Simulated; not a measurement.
# How much do the gradients of BaC2N2O2 depend on the method?

Cell: a measured structure from the Crystallography Open Database (COD) whose atoms were relaxed with PBE, the cell held.

Space group P-1 (No. 2); a = 7.0743, b = 7.0882, c = 9.0679 Å, α = 82.15°, β = 75.30°, γ = 60.69°.

| site | Wyckoff | site symmetry | x | y | z |
| --- | --- | --- | --- | --- | --- |
| Ba1 | 2i | 1 | 0.3804 | 0.8088 | 0.3738 |
| Ba3 | 2i | 1 | 0.2623 | 0.7834 | 0.8791 |
| C5 | 2i | 1 | 0.9457 | 0.3433 | 0.7318 |
| C7 | 2i | 1 | 0.0942 | 0.5747 | 0.6512 |
| C9 | 2i | 1 | 0.7283 | 0.6939 | 0.6546 |
| C11 | 2i | 1 | 0.7103 | 0.7564 | 0.0103 |
| N13 | 2i | 1 | 0.1257 | 0.3754 | 0.7039 |
| N15 | 2i | 1 | 0.9020 | 0.7362 | 0.6198 |
| N17 | 2i | 1 | 0.7413 | 0.5021 | 0.7119 |
| N19 | 2i | 1 | 0.8125 | 0.8526 | 0.9650 |
| O21 | 2i | 1 | 0.5357 | 0.8494 | 0.6379 |
| O23 | 2i | 1 | 0.2627 | 0.6114 | 0.6296 |
| O25 | 2i | 1 | 0.9593 | 0.1585 | 0.7801 |
| O27 | 2i | 1 | 0.5993 | 0.6619 | 0.0556 |

One atom of each set is listed.

First run. Method: Kohn–Sham DFT, PBE, plane waves and PAW, scalar-relativistic, 420 eV cutoff, Γ-centred 4×4×3 k-points, Fermi–Dirac smearing 0.02 eV.

```csv
site,V_zz (10²¹ V/m²),η
Ba1,-10.29,0.74
Ba3,3.68,0.62
C5,2.62,0.10
C7,2.56,0.31
C9,2.61,0.19
C11,-2.34,0.15
N13,-5.42,0.91
N15,5.06,1.00
N17,4.95,0.98
N19,-1.44,0.32
O21,-11.65,0.96
O23,11.82,0.90
O25,-12.22,0.85
O27,11.51,0.03
```

Second run. The same atoms and settings, except that the functional is r2SCAN and the cutoff is 500 eV.

Question: What does the second run give?

Answer: 

```csv
site,V_zz,η,change of V_zz
Ba1,-10.63,0.74,-0.34
Ba3,3.70,0.65,+0.02
C5,3.05,0.08,+0.43
C7,2.98,0.25,+0.42
C9,3.03,0.15,+0.42
C11,-2.83,0.13,-0.49
N13,-5.52,0.94,-0.10
N15,5.25,0.95,+0.19
N17,5.14,0.95,+0.19
N19,-1.35,0.37,+0.09
O21,-12.23,0.96,-0.58
O23,12.36,0.88,+0.54
O25,-12.68,0.87,-0.46
O27,12.10,0.03,+0.59
```

The largest change of V_zz is on O27, from 11.51 to 12.10. In per cent, |V_zz| changes by 0 to +3 on Ba, +16 to +21 on C, -6 to +4 on N, +4 to +5 on O (all sites that start above 0.5).

Without spin–orbit coupling (the program notes it for Ba) the gradients can shift by some per cent, and by up to a factor of two, as the program warns. The database positions were far from equilibrium, so the relaxed structure may not be the compound's real one.
For the second run: The largest force is 0.8 eV/Å, so the atoms aren't at the calculated equilibrium and relaxing them would move these values.

Of two timed runs behind this (inputs of 28 atoms), the shorter needed 1.9 min of wall time and the longer 4.8 min, on one thread of Intel Xeon 6975P-C (Granite Rapids). Launch command: `dft run input.yaml --threads 1 --pin off --max-ram 3072MiB --backend cpu --events-out ev --progress --plain --runs-dir out`. The hosts were shared with other jobs. The program was a development build.
